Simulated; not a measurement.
# SrNiF6: the cost of one run

Computed with an electronic-structure code (DFT PBE+U (U_eff = 6 eV on Ni d), plane waves, PAW, unless a step's input says otherwise).

## Step 1: The structure to begin with

The structure is trigonal, space group R-3m (No. 166). Conventional cell: a = 7.074 Å, b = 7.074 Å, c = 6.656 Å, α = 90.00°, β = 90.00°, γ = 120.00°. Sr (site symmetry -3m) is surrounded by 12 F at 2.61 to 2.72 Å. Around Ni (site symmetry -3m) lie 6 F at 1.80 Å. F (site symmetry m) is surrounded by 1 Ni at 1.80 Å.

Coordinates:

```cif
data_structure
_symmetry_space_group_name_H-M 'P 1'
_symmetry_Int_Tables_number 1
_cell_length_a 4.6479
_cell_length_b 4.6479
_cell_length_c 4.6479
_cell_angle_alpha 99.103
_cell_angle_beta 99.103
_cell_angle_gamma 99.103
_cell_volume 96.15
loop_
_atom_site_label
_atom_site_type_symbol
_atom_site_fract_x
_atom_site_fract_y
_atom_site_fract_z
_atom_site_occupancy
Sr1 Sr 0.50000 0.50000 0.50000 1
Ni1 Ni 0.00000 0.00000 0.00000 1
F1 F 0.27600 0.91600 0.27600 1
F2 F 0.27600 0.27600 0.91600 1
F3 F 0.91600 0.27600 0.27600 1
F4 F 0.72400 0.08400 0.72400 1
F5 F 0.08400 0.72400 0.72400 1
F6 F 0.72400 0.72400 0.08400 1
```

Magnetic order typed: ferromagnetic.

An earlier series on this cell reached its lowest free state from «natural orbitals of the symmetric run, filled by rank», perhaps among other starts (it ended without moments).

## Step 2: Random orbitals: single harmonics, second filling

File input.yaml:

```yaml
crystal:
  lattice:
    - [3.53700141, 2.04208872, 2.21867003]
    - [-3.53700141, 2.04208872, 2.21867003]
    - [0.0, -4.08417743, 2.21867003]
  atoms:
    - { symbol: Sr, position: [0.5, 0.5, 0.5] }
    - { symbol: Ni, position: [0.0, 0.0, 0.0], spin: 2.0 }
    - { symbol: F, position: [0.276, 0.916, 0.276] }
    - { symbol: F, position: [0.276, 0.276, 0.916] }
    - { symbol: F, position: [0.916, 0.276, 0.276] }
    - { symbol: F, position: [0.724, 0.084, 0.724] }
    - { symbol: F, position: [0.084, 0.724, 0.724] }
    - { symbol: F, position: [0.724, 0.724, 0.084] }
basis:
  ecutwfc: 420
  ecutrho_ratio: 4
kpoints:
  mp_grid: { grid: [4, 4, 4] }
hamiltonian:
  xc: pbe
  hubbard:
    sites:
      - { site: 1, l: d, u_eff: 6.0, starting_ns: [{ spin: up, occupation_matrix: s1up }, { spin: down, occupation_matrix: s1down }] }
    occupation_matrices:
      s1up:
        matrix:
          - [0.97, 0.0, 0.0, 0.0, 0.0]
          - [0.0, 0.97, 0.0, 0.0, 0.0]
          - [0.0, 0.0, 0.97, 0.0, 0.0]
          - [0.0, 0.0, 0.0, 0.97, 0.0]
          - [0.0, 0.0, 0.0, 0.0, 0.02]
      s1down:
        matrix:
          - [0.97, 0.0, 0.0, 0.0, 0.0]
          - [0.0, 0.02, 0.0, 0.0, 0.0]
          - [0.0, 0.0, 0.02, 0.0, 0.0]
          - [0.0, 0.0, 0.0, 0.02, 0.0]
          - [0.0, 0.0, 0.0, 0.0, 0.97]
    ns_hold: { iters: 12 }
scf:
  occupations: { method: gaussian, width: 0.05 }
  lower_state_search: "off"
  max_iter: 150
output:
  forces: true
  stress: true
  eigenvalues: true
  populations: true
  hubbard: { sites: [{ site: 1, l: d }] }
magnetization:
  spin_polarized: true
```

The typed matrices put 0.97 on the chosen orbitals and 0.02 on the others, and are held for 12 cycles.

Command:

```bash
$ dft run input.yaml --threads 4 --pin off --max-ram 6144MiB --backend cpu --events-out ev --progress --plain --runs-dir out
```

Q: Estimate wall time and peak memory on 4 threads of AMD EPYC 9R45 (Zen 5), shared host.

About 5.1 s, with a peak of 0.64 GiB.
